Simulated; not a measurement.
## Point defect: B interstitial in ZnF$_{2}$

These are results of DFT PBE, scalar-relativistic, plane waves, PAW, not measurements. Settings: 420 eV cutoff, 2×2×2 k-mesh, shifted by half a step, Gaussian smearing of 0.01 eV, collinear spin in charge 0, +2 alone.

Host crystal, relaxed:

```
CELL_PARAMETERS angstrom
4.79987 0.00000 0.00000
0.00000 4.79987 0.00000
0.00000 0.00000 3.17548
ATOMIC_POSITIONS crystal
Zn 0.50000 0.50000 0.50000
Zn 0.00000 0.00000 0.00000
F 0.69562 0.69562 0.00000
F 0.80438 0.19562 0.50000
F 0.30438 0.30438 0.00000
F 0.19562 0.80438 0.50000
```

Supercell of 48 atoms, rows in host cell vectors: -1 -1 2; -1 1 -2; 1 -1 -2. Atoms relax at the host's cell, keeping the symmetry that the supercell leaves at the site. The cell is small, so energies carry finite-size errors of tenths of an eV. The host's Kohn–Sham gap is 3.52 eV. Atoms are taken from and returned to the elements' standard states. Charged cells are corrected for image charges with the computed static dielectric tensor (mean 8.6) and aligned with the host's potential at far atoms (alignment terms reach 0.40 eV). No band-filling term is added, and the Fermi level counts from the host's valence band top.

Defect: B interstitial set at (0.000, 0.500, 0.250) of the host cell. In charges +3, +2 some atom moved by up to 0.5 Å, so the relaxed defect can differ in kind from the start. Before relaxation its nearest neighbours are 4 F at 1.91 Å.

| charge | E_f at the valence band top (eV) | over the neutral state (eV) | moment (μB) | largest move (Å) | atoms near the site |
| --- | --- | --- | --- | --- | --- |
| +3 | -6.27 | -13.53 | 0.00 | 0.54 | 4 F at 1.42 Å |
| +2 | -3.37 | -10.64 | 0.47 | 0.55 | 4 F at 1.42 Å |
| +1 | 3.23 | -4.04 | 0.00 | 0.22 | 4 F at 2.03 Å, 4 Zn at 2.74 Å |
| 0 | 7.27 | 0.00 | 0.48 | 0.21 | 4 F at 2.07 Å, 4 Zn at 2.73 Å |

Among the charges computed the stable one is +3 at the valence band top, changing to +2 at 2.89 eV. In charge 0 the extra carrier would gain by moving to a band edge of the host, so it isn't bound in the gap. In charge +2, 0 the cell has partly filled bands: a level of the defect may be part filled, the carrier may sit in the host's bands, or levels may cross between the k points, so transitions that involve it are doubtful. Other sites of the defect weren't tried. Fractional moments come from partly filled bands of the small cell.

Time and hardware: 8 of the runs behind this (inputs of 2 to 49 atoms) took 0.82 s to 9.2 min of wall time each (median 51 s), on 1 to 8 threads of Arm Neoverse V1 or Arm Neoverse V2 (where recorded). Of these: PBE single point (48 atoms), 8.9 s on 4 threads; PBE relaxation (4 runs, 49 atoms), 92 s to 9.2 min each on 4 threads. Launch command of the longest: `dft run input.yaml --threads 4 --pin off --max-ram 6144MiB --backend cpu --events-out ev --progress --plain --runs-dir out`. Each time covers all that its run computed. Some machines were shared, so the times are rough. The program was a development build.
